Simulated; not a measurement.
Level of theory: DFT PBEsol, scalar-relativistic, plane waves, PAW.

Plane waves to 420 eV, a k mesh through Γ of 9×9×9 on the computed 4-atom cell and Gaussian smearing (0.02 eV); no spin polarisation.

```
Li Al O
1.0
     1.34415    0.77604    4.67005
    -1.34415    0.77604    4.67005
     0.00000   -1.55208    4.67005
Li Al O
1 1 2
Direct
  0.00000 0.00000 0.00000
  0.50000 0.50000 0.50000
  0.24462 0.24462 0.24462
  0.75538 0.75538 0.75538
```

Problem. Is this geometry at equilibrium? Which atom feels the largest force?

Solution. It isn't. Atom 4 (O) feels (0.00, 0.00, 1.40) eV/Å, 1.400 eV/Å in size, and symmetry-related atoms feel the same size.

Problem. Give all forces and the stress.

Solution.
```tsv
atom	Fx	Fy	Fz
Li1	0.000	0.000	0.000
Al2	0.000	0.000	0.000
O3	0.000	0.000	-1.400
O4	0.000	0.000	1.400
```
Stress (GPa, compression positive):
```
22.43  0.00  0.00
 0.00 22.43  0.00
 0.00  0.00 -2.64
```

Time and hardware: the PBEsol single point behind this (4 atoms in its input) took 2.4 s on one thread (processor not recorded). The command was `dft run input.yaml --threads 1 --pin off --max-ram 1331MiB --backend cpu --events-out ev --progress --plain --runs-dir out`. The program was a development build.
